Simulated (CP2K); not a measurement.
The system is MoW.

```xyz
2
Lattice="2.7361 0.0000 0.0000 -0.9130 2.5793 0.0000 0.0000 0.0000 4.4866" Properties=species:S:1:pos:R:3 pbc="T T T"
W     0.9116    1.2896    2.2433
Mo    0.0000    0.0000    0.0000
```

The cell comes from a database or a generator and needn't be the stable form of this composition.

Base run:

| Property | Result |
| --- | --- |
| Program | CP2K 2026.2 |
| Functional | PBE |
| Potentials or basis | POTENTIAL_UZH W GTH-PBE-q14, Mo GTH-PBE-q14; TZVP-MOLOPT-PBE-GTH basis |
| Density cutoff | 6123 eV |
| k mesh | 10 × 10 × 6 |
| Occupations | fermi-dirac, width 0.05 eV |
| Spin | no spin polarisation |

Its results: band gap on the k mesh none (metal or under the smearing width); pressure 2.6 GPa.

Problem. The run is repeated on the same cell with these changes: functional from PBE to PBEsol. What comes out?

Solution. Band gap on the k mesh none (metal or under the smearing width); pressure -4.4 GPa.

PBEsol binds more tightly than PBE, so the same cell stands under less pressure.

Caveats: the basis of atomic orbitals isn't converged, which shifts pressures, moduli and gaps; the potentials were made for another functional, which shifts forces and pressure (some runs).

Wall time of the runs with 2 atoms in the input: PBEsol single point, 1.9 min; PBE single point, 2.3 min. They ran on one thread of Arm Neoverse V2. Launch command: `OMP_NUM_THREADS=1 cp2k.psmp -i mow_scf.inp -o mow_scf.out`. The times give a sense of scale, and aren't a controlled comparison. The hosts were shared, so the times are rough.
